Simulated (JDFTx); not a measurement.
Crystal: TbS.

```
CELL_PARAMETERS angstrom
0.00000 2.75800 2.75800
2.75800 0.00000 2.75800
2.75800 2.75800 0.00000
ATOMIC_POSITIONS crystal
Tb 0.00000 0.00000 0.00000
S 0.50000 0.50000 0.50000
```

- Program: JDFTx 1.7.0 (patched build)
- Task: single point
- Functional: PBE
- Potentials or basis: PseudoDojo-SR-PBE-0.4 3+ lanthanide files (Tb) + PseudoDojo-SR-PBE-0.5-standard (S)
- Cutoff: 707 eV
- Density cutoff: 5660 eV
- k mesh: 8 × 8 × 8
- Occupations: fermi-dirac, width 0.05 eV
- Spin: no spin polarisation

On this cell: largest force zero by symmetry; band gap on the k mesh none (metal or under the smearing width).

The same run follows on a disturbed copy (atoms moved at random, drawn with an rms of 0.05 Å):

```
Tb S
1.0
     0.00000    2.75800    2.75800
     2.75800    0.00000    2.75800
     2.75800    2.75800    0.00000
Tb S
1 1
Direct
  0.00587 0.99987 0.97864
  0.50516 0.50821 0.50749
```

Q: What changes?

A: The energy (extrapolated to zero smearing) moves by +31.3 meV/atom; largest force 0.949 eV/Å; band gap on the k mesh none (metal or under the smearing width).

Forces on the atoms (eV/Å):
```
Tb   0.753  0.559  0.145
S   -0.753 -0.559 -0.145
```

Caveats: the 4f electrons are frozen in the core as for a trivalent ion, so they carry no moment and show no levels; the run has no spin polarisation.

Time and hardware: of two timed runs behind this (PBE single point; inputs of 2 atoms), the shorter took 31 s of wall time and the longer 4.3 min, on one thread of Intel Xeon Platinum 8488C (Sapphire Rapids). Launch command: `jdftx -c 1 -i TbS.in -o TbS.out`. The hosts were shared with other jobs, which can slow a run.
